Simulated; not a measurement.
This script for a convergence test of the plane-wave cutoff of TaAgO₃, space group Pm-3m with the program, Python API holds a mistake.

`taago3.py`:
```python
"""Cutoff test for TaAgO3."""

import csv

import dft as az

params = {
    "k_spacing": 0.44,
    "xc": "r2scan",
    "smearing": "fixed",
}

cell = (
    az.Lattice.of((3.99937, 0.0, 0.0), (0.0, 3.99937, 0.0), (0.0, 0.0, 3.99937))
    .atom("Ta", (0.0, 0.0, 0.0))
    .atom("Ag", (0.5, 0.5, 0.5))
    .atom("O", (0.0, 0.0, 0.5))
    .atom("O", (0.0, 0.5, 0.0))
    .atom("O", (0.5, 0.0, 0.0))
)

base = (
    cell.calculation()
    .kpoints(spacing=params["k_spacing"])
    .functional(params["xc"])
    .occupations(params["smearing"])
    .band_table()
)

row = []
for value in [250, 300, 350, 400, 450, 500]:
    r = base.basis(value).run().report
    rows.append((value, r["free_energy_ev"] / len(r["lattice"]["sites"]), r["n_iterations"], r["gap_by_band_count_ev"], r["n_pw"]))

with open("ecut.csv", "w", newline="") as handle:
    writer = csv.writer(handle)
    writer.writerow(["cutoff (eV)", "F/atom (eV)", "iterations", "gap by band count (eV)", "plane waves"])
    writer.writerows([round(v, 5) if isinstance(v, float) else v for v in row] for row in rows)

# the last row is the reference
for row in rows[:-1]:
    shift = 1000 * (row[1] - rows[-1][1])
    print(f"{row[0]}: {shift:+.2f} meV/atom" + ("  (within 2 meV)" if abs(shift) < 2 else ""))
```

```console
$ python taago3.py
DeckWarning: basis.ecutwfc = 250 eV is below the records' recommended 500 eV, and the density's cutoff is lower with it unless basis.ecutrho_ratio is high enough to keep the records' density cutoff: compare with a run at a higher cutoff
Traceback (most recent call last):
  File "taago3.py", line 33, in <module>
    rows.append((value, r["free_energy_ev"] / len(r["lattice"]["sites"]), r["n_iterations"], r["gap_by_band_count_ev"], r["n_pw"]))
    ^^^^
NameError: name 'rows' is not defined. Did you mean: 'row'?
```
(Warnings from the package without file and line.)

Find the fault and give the corrected script.

The fault: a variable's name is misspelt. Mended:

```diff
--- before
+++ after
@@ -29,3 +29,3 @@
 
-row = []
+rows = []
 for value in [250, 300, 350, 400, 450, 500]:
```

The mended script runs so:

`python taago3.py` gives:
```text
DeckWarning: basis.ecutwfc = 250 eV is below the records' recommended 500 eV, and the density's cutoff is lower with it unless basis.ecutrho_ratio is high enough to keep the records' density cutoff: compare with a run at a higher cutoff
DeckWarning: basis.ecutwfc = 300 eV is below the records' recommended 500 eV, and the density's cutoff is lower with it unless basis.ecutrho_ratio is high enough to keep the records' density cutoff: compare with a run at a higher cutoff
DeckWarning: basis.ecutwfc = 350 eV is below the records' recommended 500 eV, and the density's cutoff is lower with it unless basis.ecutrho_ratio is high enough to keep the records' density cutoff: compare with a run at a higher cutoff
DeckWarning: basis.ecutwfc = 400 eV is below the records' recommended 500 eV, and the density's cutoff is lower with it unless basis.ecutrho_ratio is high enough to keep the records' density cutoff: compare with a run at a higher cutoff
DeckWarning: basis.ecutwfc = 450 eV is below the records' recommended 500 eV, and the density's cutoff is lower with it unless basis.ecutrho_ratio is high enough to keep the records' density cutoff: compare with a run at a higher cutoff
250: +1254.59 meV/atom
300: +263.51 meV/atom
350: +48.03 meV/atom
400: +7.70 meV/atom
450: +1.22 meV/atom  (within 2 meV)
```
(Warnings from the package without file and line.)

It writes `ecut.csv`:
```csv
cutoff (eV),F/atom (eV),iterations,gap by band count (eV),plane waves
250,-3850.19032,7,2.4022,587
300,-3851.1814,7,2.30181,739
350,-3851.39689,6,2.31497,949
400,-3851.43722,6,2.32027,1189
450,-3851.44369,6,2.32098,1357
500,-3851.44491,6,2.32084,1647
```

Reading the output:
- The run is spin-unpolarised.
- Semilocal gaps usually lie well under measured ones.
- This cell is a computed structure, which may not be the phase found in nature.
- Gaps and levels are Kohn-Sham values on a finite set of k-points, without spin-orbit coupling.
- Shifts are counted from the last row, which is itself no proven limit.
- Timing: 15 s on 1 thread of Arm Neoverse V1, on a shared host, peak memory 0.46 GiB.

(Lines on the test bed's own set-up are left out of the output.)
